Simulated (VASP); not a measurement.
# SiS2 (I-42d) in VASP: a series of runs

Runs on SiS2. Level: r2SCAN. Tasks: single point.

Everything below comes from runs of VASP 6.6.1. Logs are shortened: lines on timing, memory, paths and dates and some standing lists are left out, and cuts for length are marked.

## (1) Starting point

It takes space group I-42d (No. 122, tetragonal). Conventional cell: a = 5.559 Å, b = 5.559 Å, c = 8.674 Å, α = 90.00°, β = 90.00°, γ = 90.00°. S (site symmetry 2) is surrounded by 2 Si at 2.14 Å. Si (site symmetry -4) is surrounded by 4 S at 2.14 Å.

The cell comes from a database or a generator and needn't be the stable form of this composition.

## (2) Single point, r2SCAN

The input, INCAR:

```
SYSTEM = SiS2
PREC = Accurate ; ENCUT = 520
EDIFF = 1E-6 ; ISMEAR = 0
SIGMA = 0.05 ; LREAL = .FALSE.
LASPH = .TRUE. ; NELM = 100
ALGO = Normal ; ISIF = 2
LWAVE = .FALSE. ; LCHARG = .FALSE.
METAGGA = R2SCAN ; LMIXTAU = .TRUE.
ADDGRID = .FALSE.
```

The input, KPOINTS:

```
Automatic mesh
0
G
  3 3 3
  0 0 0
```

The input, POSCAR:

```
SiS2
1.0
   -2.7796146958      2.7796146958      4.3369798791
    2.7796146958     -2.7796146958      4.3369798791
    2.7796146958      2.7796146958     -4.3369798791
S Si
4 2
Direct
    0.6579888700      0.6250000000      0.5329888700
    0.3750000000      0.9079888700      0.0329888700
    0.8750000000      0.3420111300      0.9670111300
    0.0920111300      0.1250000000      0.4670111300
    0.0000000000      0.0000000000      0.0000000000
    0.7500000000      0.2500000000      0.5000000000
```

Potentials or basis: VASP PAW PBE potentials, release 64 (S, Si).

The run is started by

```console
$ cat potpaw_PBE.64/S/POTCAR potpaw_PBE.64/Si/POTCAR > POTCAR
$ mpirun -np 1 vasp_std > vasp.out
```

OUTCAR:

```text
SYSTEM = SiS2
   PREC = Accurate
   ENCUT = 520
   EDIFF = 1E-6
   ISMEAR = 0
   LREAL = .FALSE.
   LASPH = .TRUE.
   NELM = 100
   ISIF = 2
   METAGGA = R2SCAN

 Found      6 irreducible k-points:

 Following reciprocal coordinates:
            Coordinates               Weight
  0.000000  0.000000  0.000000      1.000000
  0.333333 -0.000000  0.000000      8.000000
  0.333333  0.333333  0.000000      8.000000
 -0.333333  0.333333  0.000000      4.000000
 -0.333333  0.333333  0.333333      4.000000
 -0.333333 -0.333333  0.333333      2.000000
   k-points           NKPTS =      6   k-points in BZ     NKDIM =      6   number of bands    NBANDS=     20
   number of dos      NEDOS =    301   number of ions     NIONS =      6
   total plane-waves  NPLWV = 110592
   dimension x,y,z NGX =    48 NGY =   48 NGZ =   48
   dimension x,y,z NGXF=    96 NGYF=   96 NGZF=   96
   ions per type =               4   2
   NGX,Y,Z   is equivalent  to a cutoff of  13.63, 13.63, 13.63 a.u.
   NGXF,Y,Z  is equivalent  to a cutoff of  27.27, 27.27, 27.27 a.u.
 SYSTEM =  SiS2
   PREC   = accura    normal or accurate (medium, high low for compatibility)
   ISTART =      0    job   : 0-new  1-cont  2-samecut
   ICHARG =      2    charge: 1-file 2-atom 10-const
   ISPIN  =      1    spin polarized calculation?
   LNONCOLLINEAR =      F non collinear calculations
   LSORBIT =      F    spin-orbit coupling
   LASPH  =      T    aspherical Exc in radial PAW
   ENCUT  =  520.0 eV  38.22 Ry    6.18 a.u.  10.88 10.88 10.88*2*pi/ulx,y,z
   NELM   =    100;   NELMIN=  2; NELMDL= -5     # of ELM steps
   EDIFF  = 0.1E-05   stopping-criterion for ELM
   LREAL  =      F    real-space projection
   EDIFFG = 0.1E-04   stopping-criterion for IOM
   NSW    =      0    number of steps for IOM
   IBRION =     -1    ionic relax: 0-MD 1-quasi-New 2-CG
   NFREE  =      0    steps in history (QN), initial steepest desc. (CG)
   ISIF   =      2    stress and relaxation
   ISYM   =      2    0-nonsym 1-usesym 2-fastsym
   POTIM  = 0.5000    time-step for ionic-motion
   TEBEG  =    0.0;   TEEND  =   0.0 temperature during run
   PSTRESS=    0.0 pullay stress
   NELECT =      32.0000    total number of electrons
   NUPDOWN=      -1.0000    fix difference up-down
   EMIN   =  10.00;   EMAX   =-10.00  energy-range for DOS
   EFERMI =   0.00;   METHOD = LEGACY
   ISMEAR =     0;   SIGMA  =   0.05  broadening in eV -4-tet -1-fermi 0-gaus
   EFERMI_NEDOS =   21; number of points for ismear=-14 and -15
   IALGO  =     38    algorithm
   IMIX   =      4    mixing-type and parameters
     AMIX     =   0.40;   BMIX     =  1.00
     AMIX_MAG =   1.60;   BMIX_MAG =  1.00
  volume/ion in A,a.u.               =      22.34       150.75
  Fermi-wavevector in a.u.,A,eV,Ry     =   1.015592  1.919191 14.033419  1.031427
  Thomas-Fermi vector in A             =   2.148887
   LORBIT       =      0    0 simple, 1 ext, 2 COOP (PROOUT), +10 PAW based schemes
   METAGGA = R2SCAN    functional components
   LHFCALC =     F    Hartree Fock is set to
   AEXX    =    0.0000 exact exchange contribution
   IVDW    =     0    specifies the selected vdW correction
   LEPSILON=     F    determine dielectric tensor
   LRPA    =     F    only Hartree local field effects (RPA)
 non-spin polarized calculation
 Gauss-broadening in eV      SIGMA  =   0.05
  energy-cutoff  :      520.00
  volume of cell :      134.03
 maximum number of plane-waves:      3633
 NGX is ok and might be reduce to    48
   NGX = 21   NGY = 21   NGZ = 21

 number of electron      32.0000001 magnetization

 Free energy of the ion-electron system (eV)
  ---------------------------------------------------
  ext. energy  EPLUGINS =         0.00000000
  ---------------------------------------------------
  free energy    TOTEN  =       -54.06174642 eV

  energy without entropy =      -54.06174642  energy(sigma->0) =      -54.06174642

 E-fermi :   2.6189     XC(G=0):  -9.2570

 val. band max:        2.3981159762   @ k =  -0.3333   0.3333   0.3333
 cond. band min:       5.9649883950   @ k =   0.0000   0.0000   0.0000
 fundamental gap:      3.5668724188
 Fermi energy:         2.6188513428

 k-point     1 :       0.0000    0.0000    0.0000
  band No.  band energies     occupation
      1     -12.3932      2.00000
      2      -9.9518      2.00000
      3      -9.9518      2.00000
      4      -9.4377      2.00000
      5      -6.2440      2.00000
      6      -2.6192      2.00000
[... 12 lines left out ...]
     19       7.2612      0.00000
     20       8.5502      0.00000

 k-point     2 :       0.3333   -0.0000    0.0000
  band No.  band energies     occupation
      1     -12.0231      2.00000
      2     -10.4998      2.00000
      3     -10.0096      2.00000
      4      -9.6899      2.00000
      5      -5.6139      2.00000
      6      -3.1786      2.00000
[... 12 lines left out ...]
     19       7.5065      0.00000
     20       7.8881      0.00000

 k-point     3 :       0.3333    0.3333    0.0000
  band No.  band energies     occupation
      1     -11.5631      2.00000
      2     -10.9941      2.00000
      3     -10.0588      2.00000
      4      -9.8901      2.00000
      5      -4.9590      2.00000
      6      -4.0179      2.00000
[... 12 lines left out ...]
     19       7.4652      0.00000
     20       7.6052      0.00000

 k-point     4 :      -0.3333    0.3333    0.0000
  band No.  band energies     occupation
      1     -11.8569      2.00000
      2     -10.6859      2.00000
      3     -10.0281      2.00000
      4      -9.7561      2.00000
      5      -5.3924      2.00000
      6      -3.9097      2.00000
[... 12 lines left out ...]
     19       7.6648      0.00000
     20       8.0534      0.00000

 k-point     5 :      -0.3333    0.3333    0.3333
  band No.  band energies     occupation
      1     -11.5394      2.00000
      2     -10.9973      2.00000
      3     -10.1269      2.00000
      4      -9.9056      2.00000
      5      -4.8335      2.00000
      6      -3.7769      2.00000
[... 12 lines left out ...]
     19       6.9828      0.00000
     20       7.8654      0.00000

 k-point     6 :      -0.3333   -0.3333    0.3333
  band No.  band energies     occupation
      1     -11.8736      2.00000
      2     -10.5210      2.00000
      3     -10.0308      2.00000
      4     -10.0308      2.00000
      5      -5.1331      2.00000
      6      -3.5158      2.00000
[... 12 lines left out ...]
     19       7.0617      0.00000
     20       7.0617      0.00000

------------------------ aborting loop because EDIFF is reached ----------------------------------------

  FORCE on cell =-STRESS in cart. coord.  units (eV):
  Direction    XX          YY          ZZ          XY          YZ          ZX
  --------------------------------------------------------------------------------------
  -------------------------------------------------------------------------------------
  Total       -0.0502091     -0.0502091     -0.0189374      0.0000000      0.0000000      0.0000000
  in kB       -0.6001726     -0.6001726     -0.2263677      0.0000000      0.0000000      0.0000000
  external PRESSURE =      -0.4755710 kB  Pullay stress =       0.0000000 kB

 VOLUME and BASIS-vectors are now :
 -----------------------------------------------------------------------------
  energy-cutoff  :      520.00
  volume of cell :      134.03
      direct lattice vectors                 reciprocal lattice vectors
    -2.779614696  2.779614696  4.336979879     0.000000000  0.179881046  0.115287600
     2.779614696 -2.779614696  4.336979879     0.179881046  0.000000000  0.115287600
     2.779614696  2.779614696 -4.336979879     0.179881046  0.179881046  0.000000000

 POSITION                                       TOTAL-FORCE (eV/Angst)
 -----------------------------------------------------------------------------------
      1.38981      1.57320      3.25273         0.000000     -0.000890      0.000000
      1.57320     -1.38981      5.42122        -0.000890     -0.000000      0.000000
      1.20641      4.16942      1.08424         0.000890     -0.000000     -0.000000
      1.38981      1.20641     -1.08424        -0.000000      0.000890     -0.000000
      0.00000      0.00000      0.00000         0.000000     -0.000000      0.000000
     -0.00000      2.77961      2.16849         0.000000     -0.000000     -0.000000
 -----------------------------------------------------------------------------------
    total drift:                                0.000004      0.000004      0.000001

  FREE ENERGIE OF THE ION-ELECTRON SYSTEM (eV)
  ---------------------------------------------------
  free  energy   TOTEN  =       -54.0617464199 eV

  energy  without entropy=      -54.0617464198  energy(sigma->0) =      -54.06174642
```

stdout:

```text
POSCAR found type information on POSCAR S Si
 POSCAR found :  2 types and       6 ions
 scaLAPACK will be used
 -----------------------------------------------------------------------------
|                                                                             |
|                                                                             |
|     You enforced a specific xc type in the INCAR file but a different       |
|     I HOPE YOU KNOW WHAT YOU ARE DOING!                                     |
|                                                                             |
 -----------------------------------------------------------------------------

 LDA part: xc-table for (None), standard interpolation
 POSCAR, INCAR and KPOINTS ok, starting setup
 FFT: planning ... GRIDC
 FFT: planning ... GRID_SOFT
 FFT: planning ... GRID
 WAVECAR not read
 entering main loop
```

It took 59 s on 1 thread of Intel Xeon 6975P-C (Granite Rapids), shared host; peak memory 0.34 GiB.

These settings aren't checked as converged: the numbers below hold their error.

What came out:

```yaml
Free_energy: -54.0617 eV
Pressure: 0.0 GPa
Band_gap_on_the_k_mesh: 3.57 eV, indirect (least direct gap 3.72 eV)
```

Caveat: the k mesh is coarse (spacing up to 0.53 Å⁻¹), so the values aren't converged; the PAW data sets were made with another functional, which shifts forces and pressure a little; an odd mesh through Γ misses points on the zone boundary, where band edges often lie.

## (3) Single point, r2SCAN

INCAR is that of step 2.

KPOINTS is that of step 2.

The input, POSCAR:

```
SiS2
1.0
   -2.7796146958      2.7796146958      4.3369798791
    2.7796146958     -2.7796146958      4.3369798791
    2.7796146958      2.7796146958     -4.3369798791
S Si
4 2
Direct
    0.6525810000      0.6317180000      0.5363740000
    0.3806210000      0.9097170000      0.0530570000
    0.8524550000      0.3049460000      0.9274980000
    0.0943080000      0.1160910000      0.4721760000
   -0.0045980000      0.0174430000      0.0215570000
    0.7224980000      0.2493950000      0.4768160000
```

Potentials or basis: VASP PAW PBE potentials, release 64 (S, Si).

The run is started by

```console
$ cat potpaw_PBE.64/S/POTCAR potpaw_PBE.64/Si/POTCAR > POTCAR
$ mpirun -np 1 vasp_std > vasp.out
```

Run time: 2.1 min. Hardware: 1 thread of Intel Xeon 6975P-C (Granite Rapids), shared host; peak memory 0.31 GiB.

The run converged, but some of its settings lie outside the range that counts as converged, so its numbers aren't taken as properties of the crystal.

What came out:

* Free energy: -53.5578 eV
* Pressure: 2.5 GPa
* Largest force: 2.323 eV/Å
* Band gap on the k mesh: 3.50 eV, indirect (least direct gap 3.61 eV)

Caveat: the k mesh is coarse (spacing up to 0.53 Å⁻¹), so the values aren't converged; the PAW data sets were made with another functional, which shifts forces and pressure a little; an odd mesh through Γ misses points on the zone boundary, where band edges often lie.

## (4) Single point, r2SCAN

Edit INCAR of step 3 so:

```diff
@@ -1,3 +1,3 @@
 SYSTEM = SiS2
-PREC = Accurate ; ENCUT = 520
+PREC = Accurate ; ENCUT = 340
 EDIFF = 1E-6 ; ISMEAR = 0
```

The input, KPOINTS:

```
Automatic mesh
0
G
  4 4 4
  0 0 0
```

The input, POSCAR:

```
SiS2
1.0
   -2.7796146958      2.7796146958      4.3369798791
    2.7796146958     -2.7796146958      4.3369798791
    2.7796146958      2.7796146958     -4.3369798791
S Si
4 2
Direct
    0.6579888700      0.6250000000      0.5329888700
    0.3750000000      0.9079888700      0.0329888700
    0.8750000000      0.3420111300      0.9670111300
    0.0920111300      0.1250000000      0.4670111300
    0.0000000000      0.0000000000      0.0000000000
    0.7500000000      0.2500000000      0.5000000000
```

The run is started by

```console
$ cat potpaw_PBE.64/S/POTCAR potpaw_PBE.64/Si/POTCAR > POTCAR
$ mpirun -np 1 vasp_std > vasp.out
```

Run time: 45 s. Hardware: 1 thread of Intel Xeon 6975P-C (Granite Rapids), shared host; peak memory 0.2 GiB.

These settings aren't checked as converged: the numbers below hold their error.

Results:

| Property | Result |
| --- | --- |
| Free energy | -54.0490 eV |
| Pressure | -0.1 GPa |
| Largest force | 0.007 eV/Å |
| Band gap on the k mesh | 3.70 eV, indirect (least direct gap 3.72 eV) |

Caveat: the PAW data sets were made with another functional, which shifts forces and pressure a little.

## (5) For comparison

An earlier run on the cell as given: functional PBE; potentials or basis VASP PAW PBE potentials, release 64 (S, Si); cutoff 520 eV; k mesh 7 × 7 × 7; occupations fermi-dirac, width 0.05 eV; no spin polarisation.

* Pressure: 1.9 GPa
* Largest force: 0.214 eV/Å
* Band gap on the k mesh: 3.26 eV, indirect (least direct gap 3.36 eV)
